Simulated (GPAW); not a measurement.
Crystal: BaFeO3.

```
Ba Fe O
1.0
     4.02000    0.00000    0.00000
     0.00000    4.02000    0.00000
     0.00000    0.00000    4.02000
Ba Fe O
1 1 3
Direct
  0.00000 0.00000 0.00000
  0.50000 0.50000 0.50000
  0.50000 0.00000 0.50000
  0.00000 0.50000 0.50000
  0.50000 0.50000 0.00000
```

Base run:

* Program: GPAW 26.7.0
* Functional: PBEsol
* Potentials or basis: PAW data sets generated in the run's folder for this functional
* Cutoff: 800 eV
* Basis: pw
* k mesh: 6 × 6 × 6
* Occupations: fermi-dirac, width 0.05 eV
* Spin: collinear spin, ferromagnetic start
* Starting moments: [0.0, 3.0, 0.0, 0.0, 0.0] μB
* Hubbard terms: Fe d U = 2 eV

Its results: pressure -8.1 GPa; net moment 4.08 μB per cell; site moments Ba +0.01; Fe +3.57; O +0.09 μB.

Q: The run is repeated on the same cell with these changes: hubbard terms from Fe d U = 2 eV to none. What comes out?

A: Pressure -10.5 GPa; net moment 3.84 μB per cell; site moments Ba +0.01; Fe +3.11; O +0.13 μB.

Caveats: a cell with one magnetic atom can't hold antiferromagnetic order, which such compounds often take.

Not every run made on this cell is shown here.

Wall time of the runs with 5 atoms in the input: PBEsol+U band structure, 3.4 min on one thread of Intel Xeon 6975P-C (Granite Rapids); PBEsol band structure, 4 min on one thread of Arm Neoverse V2. This isn't a like-for-like benchmark. The hosts were shared, so the times are rough.
